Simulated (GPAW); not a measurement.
# AlPt3 (Pm-3m) in GPAW: phonons with PBEsol+D3(BJ)

Aim: the phonons of AlPt3 with PBEsol+D3(BJ).

All numbers are computed with GPAW 26.7.0; they aren't measurements. Logs are shortened: lines on timing, memory, paths and dates and some standing lists are left out, and cuts for length are marked. The log counts tension as positive stress, the text compression.

## Step 1: The crystal as given

It takes space group Pm-3m (No. 221, cubic). Conventional cell: a = 3.890 Å, b = 3.890 Å, c = 3.890 Å, α = 90.00°, β = 90.00°, γ = 90.00°. Around Pt (site symmetry 4/mmm) lie 8 Pt at 2.75 Å and 4 Al at 2.75 Å. Al (site symmetry m-3m) has 12 Pt at 2.75 Å as nearest neighbours.

The cell comes from a database or a generator and needn't be the stable form of this composition.

## Step 2: Phonons, PBEsol+D3(BJ)

run.py reads:

```python
import json
import numpy as np
from ase import Atoms
from ase.calculators.mixing import SumCalculator
from ase.constraints import FixSymmetry
from ase.filters import FrechetCellFilter
from ase.io import read, write
from ase.optimize import BFGS
from dftd3.ase import DFTD3
from phonopy import Phonopy
from phonopy.structure.atoms import PhonopyAtoms
from gpaw import GPAW, PW, setup_paths

setup_paths.insert(0, '.')

atoms = read('POSCAR')

calc = GPAW(mode=PW(600),
            xc='PBEsol',
            kpts={'size': (6, 6, 6), 'gamma': True},
            occupations={'name': 'fermi-dirac', 'width': 0.05},
            nbands=45,
            convergence={'density': 1e-06, 'eigenstates': 1e-09},
            maxiter=150,
            txt='gpaw.txt')
atoms.calc = SumCalculator([calc, DFTD3(method='pbesol', damping='d3bj')])
atoms.set_constraint(FixSymmetry(atoms))
BFGS(FrechetCellFilter(atoms), trajectory='relax.traj', logfile='-').run(fmax=0.005, steps=40)
atoms.set_constraint()
energy = atoms.get_potential_energy()
forces = atoms.get_forces()
stress = atoms.get_stress()
calc.write('gs.gpw')
write('result.traj', atoms)
print('Cell:', atoms.cell.cellpar().round(4))
print(atoms.get_scaled_positions().round(5))

def force_constants(scale):
    unit = PhonopyAtoms(symbols=atoms.get_chemical_symbols(), cell=atoms.cell[:] * scale**(1 / 3),
                        scaled_positions=atoms.get_scaled_positions())
    ph = Phonopy(unit, supercell_matrix=np.diag([2, 2, 2]), primitive_matrix=np.eye(3), symprec=1e-4)
    ph.generate_displacements(distance=0.01)
    forces = []
    for i, sc in enumerate(ph.supercells_with_displacements):
        a = Atoms(sc.symbols, cell=sc.cell, scaled_positions=sc.scaled_positions, pbc=True)
        c = GPAW(mode=PW(510),
                 xc='PBEsol',
                 kpts={'size': (3, 3, 3), 'gamma': True},
                 occupations={'name': 'fermi-dirac', 'width': 0.05},
                 nbands=284,
                 convergence={'density': 1e-06, 'eigenstates': 1e-09},
                 maxiter=150,
                 txt=f'disp-{scale:.3f}-{i:02d}.txt')
        a.calc = SumCalculator([c, DFTD3(method='pbesol', damping='d3bj')])
        f = a.get_forces()
        forces.append(f - f.mean(axis=0))
        print(f'displacement {i}: drift', f.mean(axis=0).round(5), flush=True)
    ph.forces = forces
    ph.produce_force_constants()
    ph.symmetrize_force_constants()
    return ph

qpoints = [[0.0, 0.0, 0.0], [0.0, 0.0, 0.5], [0.0, 0.5, 0.0], [0.0, 0.5, 0.5], [0.5, 0.0, 0.0], [0.5, 0.0, 0.5], [0.5, 0.5, 0.0], [0.5, 0.5, 0.5]]
results = {}
for scale in [1.0]:
    ph = force_constants(scale)
    ph.run_qpoints(qpoints)
    nu = ph.qpoints.frequencies * 33.35641  # THz to cm^-1
    results[f'{scale:.3f}'] = nu.tolist()
    for qp, f in zip(qpoints, nu):
        print(scale, np.round(qp, 4), f.round(2))

path = atoms.cell.bandpath('GXMGRX,MR', npoints=60, eps=1e-4)
ph.run_qpoints(path.kpts)
results['path'] = (ph.qpoints.frequencies * 33.35641).tolist()
results['path_q'] = path.kpts.tolist()
x, ticks, names = path.get_linear_kpoint_axis()
results['axis'] = [x.tolist(), list(ticks), names]
ph.run_mesh([15, 15, 15], is_gamma_center=True)
ph.run_thermal_properties(temperatures=[0, 100, 200, 300, 500, 800], cutoff_frequency=0.05)
tp = ph.thermal_properties
results['thermal'] = [list(v) for v in (tp.temperatures, tp.free_energy, tp.entropy, tp.heat_capacity)]
for t, fv, s, cv in zip(*results['thermal']):
    print(f'{t:6.0f} K  F {fv:9.4f} kJ/mol  S {s:9.4f} J/K/mol  Cv {cv:9.4f} J/K/mol')
json.dump(results, open('phonons.json', 'w'))
```

POSCAR reads:

```
AlPt3
1.0
    3.8899317400      0.0000000000      0.0000000000
    0.0000000000      3.8899317400      0.0000000000
    0.0000000000      0.0000000000      3.8899317400
Pt Al
3 1
Direct
    0.5000000000      0.0000000000      0.5000000000
    0.5000000000      0.5000000000      0.0000000000
    0.0000000000      0.5000000000      0.5000000000
    0.0000000000      0.0000000000      0.0000000000
```

Potentials or basis: PAW data sets generated in the run's folder for this functional, pw.

Launch:

```sh
> gpaw-setup -f PBEsol Al Pt
> OMP_NUM_THREADS=1 python run.py
```

gpaw.txt:

```text
__  _  _
 | _ |_)|_||  |
 |__||  | ||/\| - 26.7.0

Input parameters:
  mode=PW(ecut=600.0),
  convergence={'density': 1e-06, 'eigenstates': 1e-09},
  kpts=MonkhorstPack(size=(6, 6, 6), gamma=True),
  maxiter=150,
  nbands=45,
  occupations=Occupations(name='fermi-dirac', width=0.05),
  xc=XC(name='PBEsol')

Diagonalizing LCAO Hamiltonian
Converting LCAO to pw mode
   .---------.
  /|         |
 * |         |
 |Pt         |
 | |         |
 | .--Pt-----.
 |/    Pt   /
 Al--------*

Atoms  # Å, Bohr magnetons
|   | symbol |        x |        y |        z |    initial magnetic moments |
|---|--------|----------|----------|----------|-----------------------------|
| 0 |     Pt | 1.944966 | 0.000000 | 1.944966 | ( 0.0000,  0.0000,  0.0000) |
| 1 |     Pt | 1.944966 | 1.944966 | 0.000000 | ( 0.0000,  0.0000,  0.0000) |
| 2 |     Pt | 0.000000 | 1.944966 | 1.944966 | ( 0.0000,  0.0000,  0.0000) |
| 3 |     Al | 0.000000 | 0.000000 | 0.000000 | ( 0.0000,  0.0000,  0.0000) |

Unit cell  # Å
| periodic |        x |        y |        z |  lengths |    angles |
|----------|----------|----------|----------|----------|-----------|
|      yes | 3.889932 | 0.000000 | 0.000000 | 3.889932 | 90.000000 |
|      yes | 0.000000 | 3.889932 | 0.000000 | 3.889932 | 90.000000 |
|      yes | 0.000000 | 0.000000 | 3.889932 | 3.889932 | 90.000000 |

Number of symmetries: 48
Symmetry operations  # r_c * U_cc + t_c -> r_c
|    | kind |            matrix            |
|----|------|------------------------------|
|  0 |  E   |  1, 0, 0,  0, 1, 0,  0, 0, 1 |
|  1 |  σ   |  1, 0, 0,  0, 1, 0,  0, 0,-1 |
|  2 |  σ   |  1, 0, 0,  0, 0, 1,  0, 1, 0 |
|  3 |  C4  |  1, 0, 0,  0, 0, 1,  0,-1, 0 |
|  4 |  C4  |  1, 0, 0,  0, 0,-1,  0, 1, 0 |
|  5 |  σ   |  1, 0, 0,  0, 0,-1,  0,-1, 0 |
|  6 |  σ   |  1, 0, 0,  0,-1, 0,  0, 0, 1 |
|  7 |  C2  |  1, 0, 0,  0,-1, 0,  0, 0,-1 |
|  8 |  σ   |  0, 1, 0,  1, 0, 0,  0, 0, 1 |
|  9 |  C2  |  0, 1, 0,  1, 0, 0,  0, 0,-1 |
| 10 |  C3  |  0, 1, 0,  0, 0, 1,  1, 0, 0 |
| 11 |  S6  |  0, 1, 0,  0, 0, 1, -1, 0, 0 |
| 12 |  S6  |  0, 1, 0,  0, 0,-1,  1, 0, 0 |
| 13 |  C3  |  0, 1, 0,  0, 0,-1, -1, 0, 0 |
[... 235 lines left out ...]
Forces  # eV/Ang
|        x |        y |        z |
|----------|----------|----------|
| -0.00000 | -0.00000 |  0.00000 |  # Pt   0
| -0.00000 | -0.00000 | -0.00000 |  # Pt   1
| -0.00000 |  0.00000 |  0.00000 |  # Pt   2
| -0.00000 | -0.00000 | -0.00000 |  # Al   3

Interpolating wave functions to new cell
   .---------.
  /|         |
 * |         |
 |Pt         |
 | |  Pt     |
 | .---------.
 |/    Pt   /
 Al--------*

Atoms  # Å, Bohr magnetons
|   | symbol |        x |        y |        z |    initial magnetic moments |
|---|--------|----------|----------|----------|-----------------------------|
| 0 |     Pt | 1.938749 | 0.000000 | 1.938749 | ( 0.0000,  0.0000,  0.0000) |
| 1 |     Pt | 1.938749 | 1.938749 | 0.000000 | ( 0.0000,  0.0000,  0.0000) |
| 2 |     Pt | 0.000000 | 1.938749 | 1.938749 | ( 0.0000,  0.0000,  0.0000) |
| 3 |     Al | 0.000000 | 0.000000 | 0.000000 | ( 0.0000,  0.0000,  0.0000) |

Unit cell  # Å
| periodic |        x |        y |        z |  lengths |    angles |
|----------|----------|----------|----------|----------|-----------|
|      yes | 3.877497 | 0.000000 | 0.000000 | 3.877497 | 90.000000 |
|      yes | 0.000000 | 3.877497 | 0.000000 | 3.877497 | 90.000000 |
|      yes | 0.000000 | 0.000000 | 3.877497 | 3.877497 | 90.000000 |

Number of symmetries: 48
Symmetry operations  # r_c * U_cc + t_c -> r_c
|    | kind |            matrix            |
|----|------|------------------------------|
|  0 |  E   |  1, 0, 0,  0, 1, 0,  0, 0, 1 |
|  1 |  σ   |  1, 0, 0,  0, 1, 0,  0, 0,-1 |
|  2 |  σ   |  1, 0, 0,  0, 0, 1,  0, 1, 0 |
|  3 |  C4  |  1, 0, 0,  0, 0, 1,  0,-1, 0 |
|  4 |  C4  |  1, 0, 0,  0, 0,-1,  0, 1, 0 |
|  5 |  σ   |  1, 0, 0,  0, 0,-1,  0,-1, 0 |
|  6 |  σ   |  1, 0, 0,  0,-1, 0,  0, 0, 1 |
|  7 |  C2  |  1, 0, 0,  0,-1, 0,  0, 0,-1 |
|  8 |  σ   |  0, 1, 0,  1, 0, 0,  0, 0, 1 |
|  9 |  C2  |  0, 1, 0,  1, 0, 0,  0, 0,-1 |
| 10 |  C3  |  0, 1, 0,  0, 0, 1,  1, 0, 0 |
| 11 |  S6  |  0, 1, 0,  0, 0, 1, -1, 0, 0 |
| 12 |  S6  |  0, 1, 0,  0, 0,-1,  1, 0, 0 |
| 13 |  C3  |  0, 1, 0,  0, 0,-1, -1, 0, 0 |
[... 232 lines left out ...]
Forces  # eV/Ang
|        x |        y |        z |
|----------|----------|----------|
| -0.00000 | -0.00000 | -0.00000 |  # Pt   0
|  0.00000 | -0.00000 |  0.00000 |  # Pt   1
| -0.00000 |  0.00000 |  0.00000 |  # Pt   2
|  0.00000 |  0.00000 |  0.00000 |  # Al   3

Interpolating wave functions to new cell

         Pt
            Pt
              Pt
       Al

Atoms  # Å, Bohr magnetons
|   | symbol |        x |        y |        z |    initial magnetic moments |
|---|--------|----------|----------|----------|-----------------------------|
| 0 |     Pt | 1.918117 | 0.000000 | 1.918117 | ( 0.0000,  0.0000,  0.0000) |
| 1 |     Pt | 1.918117 | 1.918117 | 0.000000 | ( 0.0000,  0.0000,  0.0000) |
| 2 |     Pt | 0.000000 | 1.918117 | 1.918117 | ( 0.0000,  0.0000,  0.0000) |
| 3 |     Al | 0.000000 | 0.000000 | 0.000000 | ( 0.0000,  0.0000,  0.0000) |

Unit cell  # Å
| periodic |        x |         y |        z |  lengths |    angles |
|----------|----------|-----------|----------|----------|-----------|
|      yes | 3.836235 |  0.000000 | 0.000000 | 3.836235 | 90.000000 |
|      yes | 0.000000 |  3.836235 | 0.000000 | 3.836235 | 90.000000 |
|      yes | 0.000000 | -0.000000 | 3.836235 | 3.836235 | 90.000000 |

Number of symmetries: 48
Symmetry operations  # r_c * U_cc + t_c -> r_c
|    | kind |            matrix            |
|----|------|------------------------------|
|  0 |  E   |  1, 0, 0,  0, 1, 0,  0, 0, 1 |
|  1 |  σ   |  1, 0, 0,  0, 1, 0,  0, 0,-1 |
|  2 |  σ   |  1, 0, 0,  0, 0, 1,  0, 1, 0 |
|  3 |  C4  |  1, 0, 0,  0, 0, 1,  0,-1, 0 |
|  4 |  C4  |  1, 0, 0,  0, 0,-1,  0, 1, 0 |
|  5 |  σ   |  1, 0, 0,  0, 0,-1,  0,-1, 0 |
|  6 |  σ   |  1, 0, 0,  0,-1, 0,  0, 0, 1 |
|  7 |  C2  |  1, 0, 0,  0,-1, 0,  0, 0,-1 |
|  8 |  σ   |  0, 1, 0,  1, 0, 0,  0, 0, 1 |
|  9 |  C2  |  0, 1, 0,  1, 0, 0,  0, 0,-1 |
| 10 |  C3  |  0, 1, 0,  0, 0, 1,  1, 0, 0 |
| 11 |  S6  |  0, 1, 0,  0, 0, 1, -1, 0, 0 |
| 12 |  S6  |  0, 1, 0,  0, 0,-1,  1, 0, 0 |
| 13 |  C3  |  0, 1, 0,  0, 0,-1, -1, 0, 0 |
[... 218 lines left out ...]
|         27 |        12.616 |     0.000 |
|         28 |        18.518 |     0.000 |
|        ... |               |           |
|         44 |        32.548 |     0.000 |

No gap
No difference between direct/indirect transitions

Stress tensor  # eV/Ang^3
|         x |         y |         z |
|-----------|-----------|-----------|
| -0.051606 |  0.000000 |  0.000000 |
|  0.000000 | -0.051606 |  0.000000 |
|  0.000000 |  0.000000 | -0.051606 |

Forces  # eV/Ang
|        x |        y |       z |
|----------|----------|---------|
|  0.00000 | -0.00000 | 0.00000 |  # Pt   0
| -0.00000 |  0.00000 | 0.00000 |  # Pt   1
|  0.00000 |  0.00000 | 0.00000 |  # Pt   2
|  0.00000 |  0.00000 | 0.00000 |  # Al   3

Interpolating wave functions to new cell

         Pt
            Pt
              Pt
       Al

Atoms  # Å, Bohr magnetons
|   | symbol |        x |        y |        z |    initial magnetic moments |
|---|--------|----------|----------|----------|-----------------------------|
| 0 |     Pt | 1.919435 | 0.000000 | 1.919435 | ( 0.0000,  0.0000,  0.0000) |
| 1 |     Pt | 1.919435 | 1.919435 | 0.000000 | ( 0.0000,  0.0000,  0.0000) |
| 2 |     Pt | 0.000000 | 1.919435 | 1.919435 | ( 0.0000,  0.0000,  0.0000) |
| 3 |     Al | 0.000000 | 0.000000 | 0.000000 | ( 0.0000,  0.0000,  0.0000) |

Unit cell  # Å
| periodic |         x |        y |        z |  lengths |    angles |
|----------|-----------|----------|----------|----------|-----------|
|      yes |  3.838869 | 0.000000 | 0.000000 | 3.838869 | 90.000000 |
|      yes | -0.000000 | 3.838869 | 0.000000 | 3.838869 | 90.000000 |
|      yes |  0.000000 | 0.000000 | 3.838869 | 3.838869 | 90.000000 |

Number of symmetries: 48
Symmetry operations  # r_c * U_cc + t_c -> r_c
|    | kind |            matrix            |
|----|------|------------------------------|
|  0 |  E   |  1, 0, 0,  0, 1, 0,  0, 0, 1 |
|  1 |  σ   |  1, 0, 0,  0, 1, 0,  0, 0,-1 |
|  2 |  σ   |  1, 0, 0,  0, 0, 1,  0, 1, 0 |
|  3 |  C4  |  1, 0, 0,  0, 0, 1,  0,-1, 0 |
|  4 |  C4  |  1, 0, 0,  0, 0,-1,  0, 1, 0 |
|  5 |  σ   |  1, 0, 0,  0, 0,-1,  0,-1, 0 |
|  6 |  σ   |  1, 0, 0,  0,-1, 0,  0, 0, 1 |
|  7 |  C2  |  1, 0, 0,  0,-1, 0,  0, 0,-1 |
|  8 |  σ   |  0, 1, 0,  1, 0, 0,  0, 0, 1 |
|  9 |  C2  |  0, 1, 0,  1, 0, 0,  0, 0,-1 |
| 10 |  C3  |  0, 1, 0,  0, 0, 1,  1, 0, 0 |
| 11 |  S6  |  0, 1, 0,  0, 0, 1, -1, 0, 0 |
| 12 |  S6  |  0, 1, 0,  0, 0,-1,  1, 0, 0 |
| 13 |  C3  |  0, 1, 0,  0, 0,-1, -1, 0, 0 |
[... 166 lines left out ...]
SCF iterations
|iter     | |      energy | eigst |  dens |
|---------|-|-------------|-------|-------|
|iter:   1| |  -28.691536 | -3.43 |       |
|iter:   2| |  -28.691351 | -6.06 | -2.77 |
|iter:   3| |  -28.691090c| -5.22 | -2.85 |
|iter:   4| |  -28.691111c| -6.49 | -3.62 |
|iter:   5| |  -28.691135c| -6.51 | -3.88 |
|iter:   6| |  -28.691134c| -7.22 | -4.33 |
|iter:   7| |  -28.691133c| -8.98 | -5.08 |
|iter:   8| |  -28.691133c| -9.11c| -5.56 |
|iter:   9| |  -28.691133c| -9.73c| -6.20c|

Converged in 9 steps
Energy contributions relative to reference atoms: (reference = -1507296.900730)

Energy contributions:
  Kinetic:          -6.144450
  Coulomb:           3.755840
  Zero:             -1.666725
  External:          0.000000
  Xc:              -24.622644
  Entropy:          -0.026308
  Spinorbit:         0.000000
  ----------------------------
  Free energy:     -28.704286
  Extrapolated:    -28.691133
[... 23 lines left out ...]
|         27 |        12.575 |     0.000 |
|         28 |        18.459 |     0.000 |
|        ... |               |           |
|         44 |        32.496 |     0.000 |

No gap
No difference between direct/indirect transitions

Stress tensor  # eV/Ang^3
|         x |         y |         z |
|-----------|-----------|-----------|
| -0.047901 |  0.000000 |  0.000000 |
|  0.000000 | -0.047901 |  0.000000 |
|  0.000000 |  0.000000 | -0.047901 |

Forces  # eV/Ang
|        x |        y |        z |
|----------|----------|----------|
| -0.00000 | -0.00000 |  0.00000 |  # Pt   0
|  0.00000 | -0.00000 | -0.00000 |  # Pt   1
| -0.00000 |  0.00000 |  0.00000 |  # Pt   2
|  0.00000 |  0.00000 |  0.00000 |  # Al   3

# Writing to gs.gpw (mode='')
```

Run time: 66 min. Hardware: 1 thread of Intel Xeon at 2.70GHz, shared host; peak memory 1.5 GiB.

Results:

```yaml
Free_energy: -31.3982 eV
Relaxed_volume: 14.14 Å³/atom
Relaxed_cell: a = 3.839 Å, b = 3.839 Å, c = 3.839 Å, α = 90.00°, β = 90.00°, γ = 90.00°
Space_group_after_relaxing_to_0.05_Å: Pm-3m (No. 221)
Pressure_after_relaxing: 0.0 GPa
Band_gap_on_the_k_mesh: none (metal or under the smearing width)
Highest_phonon_frequency: 301 cm⁻¹
Dispersion_energy_per_atom: -0.673 eV
```

Final structure:
```
CELL_PARAMETERS angstrom
3.83887 0.00000 0.00000
0.00000 3.83887 0.00000
0.00000 0.00000 3.83887
ATOMIC_POSITIONS crystal
Pt 0.50000 0.00000 0.50000
Pt 0.50000 0.50000 0.00000
Pt 0.00000 0.50000 0.50000
Al 0.00000 0.00000 0.00000
```

Phonon frequencies in cm⁻¹ (negative: imaginary):
| q point | frequencies |
| --- | --- |
| (0.000, 0.000, 0.000) | 0 0 0 117 117 117 184 184 184 242 242 242 |
| (0.000, 0.000, 0.500) | 81 81 108 108 109 134 172 195 195 241 241 301 |
| (0.000, 0.500, 0.000) | 81 81 108 108 109 134 172 195 195 241 241 301 |
| (0.000, 0.500, 0.500) | 40 102 102 107 107 125 167 179 213 256 265 265 |
| (0.500, 0.000, 0.000) | 81 81 108 108 109 134 172 195 195 241 241 301 |
| (0.500, 0.000, 0.500) | 40 102 102 107 107 125 167 179 213 256 265 265 |
| (0.500, 0.500, 0.000) | 40 102 102 107 107 125 167 179 213 256 265 265 |
| (0.500, 0.500, 0.500) | -8 -8 -8 126 126 138 138 138 241 251 251 251 |

Caveat: the cutoff is short for stress and forces, so pressures can be off by a GPa or more; phonon bands are interpolated from a small supercell; pairwise dispersion overbinds metals, which lowers pressure and volume. Spin-orbit coupling is left out, which matters for the levels of Pt.
